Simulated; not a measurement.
## A short bond in BaGaGeH

```xyz
4
Lattice="4.3780 0.0000 0.0000 -2.1890 3.7915 0.0000 0.0000 0.0000 5.2696" Properties=species:S:1:pos:R:3 pbc="T T T"
Ba    0.0000    2.5277    0.0001
Ga    0.0000    0.0000    2.9011
Ge    2.1890    1.2638    2.3521
H     0.0000    0.0000    4.6529
```

The cell is Materials Project entry mp-1018095, used as a structure alone.

Its shortest bond, of 1.752 Å between atom 2 (Ga) and the nearest image of atom 4 (H), is scaled by moving both atoms along it, with the cell held and the other atoms too. The force apart is half the difference of the two atoms' forces along the bond; it holds the pull and push of their other neighbours too.

All numbers are PBE results (scalar-relativistic) from the program, with a Γ-centred 7×7×5 k mesh, Fermi–Dirac smearing of 0.05 eV, no spin polarisation. Methods: LAPW: all electrons, basis error target 1 meV/atom; PAW: frozen-core files, cutoff 420 eV; norm-conserving: pseudopotentials, cutoff 1088 eV; PAW (cutoff 800 eV): frozen-core files, cutoff 800 eV.

Energies are extrapolated to zero smearing and count from the unscaled cell; pressure is positive in compression; gaps take the mesh and a band path. No temperature or zero-point motion is included.

Spin–orbit coupling is left out, which matters for the heavy atoms.

| bond (Å) | force apart (eV/Å) | P LAPW (GPa) | ΔE LAPW (eV/atom) | P PAW − LAPW (GPa) | ΔE PAW − LAPW (meV/atom) | force PAW − LAPW (eV/Å) |
| --- | --- | --- | --- | --- | --- | --- |
| 1.752 | 0.01 | -0.32 | 0.000 | -0.01 | 0.0 | 0.002 |
| 1.577 | 1.35 | 0.64 | 0.025 | 0.00 | 0.2 | 0.009 |
| 1.489 | ? | 1.52 | 0.068 | 0.01 | 0.4 | 0.016 |
| 1.401 | ? | 2.76 | 0.143 | 0.01 | 0.9 | 0.022 |
| 1.226 | 10.96 | 6.87 | 0.462 | 0.02 | 2.0 | 0.039 |

Task: Give the missing entry: row "1.489", column "force apart (eV/Å)".

Result: 2.58.

Task: Fill in "force apart (eV/Å)" for the row "1.401".

Result: 4.41.

Task: At the last bond length, how far do norm-conserving and PAW (cutoff 800 eV) lie from LAPW in pressure and in the largest force component?

Result: norm-conserving: +0.03 GPa, 0.016 eV/Å; PAW (cutoff 800 eV): +0.02 GPa, 0.032 eV/Å, on a LAPW pressure of 6.87 GPa.

Run times: 12 timed runs behind this (inputs of 4 atoms) took 7.7 s to 4 min of wall time each (median 25 s), on one thread of Intel Xeon Platinum 8375C (Ice Lake). Launch command: `dft run input.yaml --threads 1 --pin off --max-ram 3072MiB --backend cpu --events-out ev --progress --plain --runs-dir out`. The hosts were shared, so the times are rough. The program was a development build.
